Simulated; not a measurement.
input.yaml

```yaml
crystal:
  lattice:
    - [6.13, 0.0, 0.0]
    - [0.0, 3.87, 0.0]
    - [0.0, 0.0, 6.32]
  atoms:
    - { symbol: Sn, position: [0.818, 0.75, 0.59] }
    - { symbol: Sn, position: [0.182, 0.25, 0.41] }
    - { symbol: Sn, position: [0.682, 0.25, 0.09] }
    - { symbol: Sn, position: [0.318, 0.75, 0.91] }
    - { symbol: Pd, position: [0.993, 0.75, 0.182] }
    - { symbol: Pd, position: [0.007, 0.25, 0.818] }
    - { symbol: Pd, position: [0.507, 0.25, 0.682] }
    - { symbol: Pd, position: [0.493, 0.75, 0.318] }
basis:
  ecutwfc: 420
kpoints:
  mp_grid: { grid: [6, 10, 6] }
hamiltonian:
  xc: pbe
scf:
  occupations: { method: gaussian, width: 0.1 }
output:
  forces: true
  stress: true
  eigenvalues: true
  populations: true
```

Run as
```bash
dft run input.yaml --threads 2 --pin off --max-ram 5120MiB --backend cpu --events-out ev --progress --plain --runs-dir out
```

Computed with an electronic-structure code, DFT PBE, scalar-relativistic, plane waves, PAW.

Part of what the program printed, abridged (iterations and final results):

```
SCF iter   1: F=—  HF=-51992.163436 eV  |F-HF|=—  |Δ(HF+E_count)|=         —  Δρ=1.96e-3  dr2=2.14e-3  ethr=1.77e-3  ⟨swp⟩=5.9  Hψ=29307  notcnv=0  defer=185
SCF iter   2: F=—  HF=-51992.165213 eV  |F-HF|=—  |Δ(HF+E_count)|=   1.78e-3  Δρ=1.14e-3  dr2=8.02e-4  ethr=1.67e-6  ⟨swp⟩=2.6  Hψ=15049  notcnv=0  defer=203
SCF iter   3: F=—  HF=-51992.165826 eV  |F-HF|=—  |Δ(HF+E_count)|=   6.13e-4  Δρ=1.58e-4  dr2=2.60e-5  ethr=6.27e-7  ⟨swp⟩=2.0  Hψ=9462  notcnv=0  defer=203
SCF iter   4: F=—  HF=-51992.165822 eV  |F-HF|=—  |Δ(HF+E_count)|=   3.71e-6  Δρ=6.20e-5  dr2=4.37e-6  ethr=2.04e-8  ⟨swp⟩=2.1  Hψ=11453  notcnv=0  defer=203
SCF iter   5: F=—  HF=-51992.165823 eV  |F-HF|=—  |Δ(HF+E_count)|=   6.81e-7  Δρ=1.48e-5  dr2=3.12e-7  ethr=3.41e-9  ⟨swp⟩=2.0  Hψ=9472  notcnv=0  defer=203
SCF iter   6: F=-51992.165823 eV  HF=-51992.165823 eV  |F-HF|=5.12e-9  |Δ(HF+E_count)|=   2.31e-8  Δρ=3.72e-6  dr2=2.23e-8  ethr=7.81e-11  ⟨swp⟩=9.9  Hψ=32235  notcnv=0
SCF 1 converged in 6 iterations: F = -51992.165823 eV  dr2 = 2.23e-8
SCF converged after 6 iterations
Free energy (F): -51992.165823 eV
Harris-Foulkes:  -51992.165823 eV  (|F-HF|=5.12e-9)
Internal energy: -51992.152323 eV  (E = F + TS)
E sigma→0 (E₀):  -51992.159073 eV
Entropy (-TS):   -0.013500 eV (-1.687 meV/atom)
Fermi energy:    16.301492 eV
--- Per-component energies (eV) ---
  E_band       = -901.680624
  E_kinetic    = 2817.400781
  E_local      = -11345.013704  (includes V_loc(G=0)·N_el)
  E_nonlocal   = 740.871564
  E_hartree    = 5440.329009
  E_xc         = -2209.353940
  E_vxc        = -1237.859760  (∫ρ·V_xc dr)
  E_paw        = -31558.194712  (= ΣΔE_a)
  E_vpaw       = -2757.740467  (= ΣTr[D̂ρ^β])
  E_aug_tail   = 0.000809  (compensation charges beyond the density's cutoff)
  E_ewald      = -15878.192130
  E_smearing   = -0.013500  (= −TS)
--- Forces (eV/Å), atoms counted from 1 ---
  atom   1  Sn    -0.19585632     0.00000000     0.15676480
  atom   2  Sn     0.19585632     0.00000000    -0.15676480
  atom   3  Sn     0.19585632     0.00000000     0.15676480
  atom   4  Sn    -0.19585632     0.00000000    -0.15676480
  atom   5  Pd    -0.26652726     0.00000000     0.00246303
  atom   6  Pd     0.26652726     0.00000000    -0.00246303
  atom   7  Pd     0.26652726     0.00000000     0.00246303
  atom   8  Pd    -0.26652726     0.00000000    -0.00246303
--- Stress (GPa, compression-positive) ---
        7.612760       0.000000       0.000000
        0.000000       7.261894       0.000000
        0.000000       0.000000       7.707186
  P = ⅓ Tr σ = 7.5273 GPa (75.273 kbar)
--- Band table (eV; the first three rows and the last of 96) ---
  k-point 0: bands = ["-68.6771", "-68.6747", "-68.6718", "-68.6695", "-34.4646", "-34.4568", "-34.4553", "-34.4366", "-34.4332", "-34.4314", "-34.4230", "-34.4070", "-34.4033", "-34.4030", "-34.3983", "-34.3944", "-5.3582", "-5.3412", "-5.3193", "-5.3112", "-5.2984", "-5.2717", "-5.2697", "-5.2668", "-5.2438", "-5.2341", "-5.2327", "-5.2266", "-5.2262", "-5.2198", "-5.2083", "-5.2028", "-5.1916", "-5.1855", "-5.1657", "-5.1632", "5.1651", "7.7737", "8.4342", "9.0316", "10.6494", "10.7541", "11.5030", "11.6744", "11.7783", "11.9425", "12.1786", "12.3018", "12.3315", "12.4293", "12.7542", "12.7548", "12.9813", "13.1787", "13.3968", "13.5433", "13.6166", "13.6202", "13.6537", "13.7168", "14.57 ...
  k-point 1: bands = ["-68.6770", "-68.6750", "-68.6715", "-68.6696", "-34.4644", "-34.4588", "-34.4526", "-34.4364", "-34.4342", "-34.4334", "-34.4203", "-34.4067", "-34.4044", "-34.4036", "-34.3977", "-34.3945", "-5.3568", "-5.3420", "-5.3177", "-5.3109", "-5.2974", "-5.2721", "-5.2686", "-5.2669", "-5.2463", "-5.2328", "-5.2318", "-5.2297", "-5.2255", "-5.2185", "-5.2062", "-5.2056", "-5.1959", "-5.1841", "-5.1652", "-5.1630", "5.2731", "7.3991", "8.6379", "9.0305", "10.3012", "11.3338", "11.4933", "11.7218", "11.8120", "11.9712", "12.0915", "12.2321", "12.3648", "12.3791", "12.6804", "12.7124", "12.9712", "13.2278", "13.3581", "13.4822", "13.5204", "13.5353", "13.5444", "13.9199", "14.60 ...
  k-point 2: bands = ["-68.6766", "-68.6755", "-68.6710", "-68.6699", "-34.4636", "-34.4608", "-34.4486", "-34.4391", "-34.4358", "-34.4341", "-34.4158", "-34.4074", "-34.4060", "-34.4042", "-34.3966", "-34.3950", "-5.3530", "-5.3445", "-5.3143", "-5.3108", "-5.2940", "-5.2790", "-5.2646", "-5.2602", "-5.2523", "-5.2380", "-5.2296", "-5.2285", "-5.2235", "-5.2178", "-5.2127", "-5.2036", "-5.1988", "-5.1852", "-5.1642", "-5.1627", "5.5910", "6.7385", "8.8725", "9.0224", "10.3231", "11.3176", "11.6838", "11.7277", "11.8415", "11.8930", "12.0989", "12.1492", "12.4253", "12.4295", "12.5373", "12.6946", "13.0405", "13.2457", "13.3162", "13.3261", "13.3671", "13.4497", "13.4819", "14.3198", "14.40 ...
  k-point 95: bands = ["-68.6732", "-68.6732", "-68.6732", "-68.6732", "-34.4551", "-34.4551", "-34.4551", "-34.4551", "-34.4246", "-34.4246", "-34.4246", "-34.4246", "-34.4000", "-34.4000", "-34.4000", "-34.4000", "-5.3259", "-5.3259", "-5.3259", "-5.3259", "-5.2738", "-5.2738", "-5.2738", "-5.2738", "-5.2241", "-5.2241", "-5.2241", "-5.2241", "-5.2071", "-5.2071", "-5.2071", "-5.2071", "-5.1780", "-5.1780", "-5.1780", "-5.1780", "8.2506", "8.2506", "8.2506", "8.2506", "10.8294", "10.8294", "10.8294", "10.8294", "12.1657", "12.1657", "12.1657", "12.1657", "12.6214", "12.6214", "12.6214", "12.6214", "13.2610", "13.2610", "13.2610", "13.2610", "13.5476", "13.5476", "13.5476", "13.5476", "13.9 ...
--- Löwdin populations: 8 sites ---
  site symbol q [e]
     0     Sn     14.4824
     1     Sn     14.4824
     2     Sn     14.4824
     3     Sn     14.4824
     4     Pd     17.3481
     5     Pd     17.3481
     6     Pd     17.3481
     7     Pd     17.3481
  spilling = 0.005295 (of n_electrons = 128.000000)
```

The calculation finished and met its thresholds.

It took 44 s on 2 threads of Arm Neoverse V2, on a shared host, peak memory 0.95 GiB.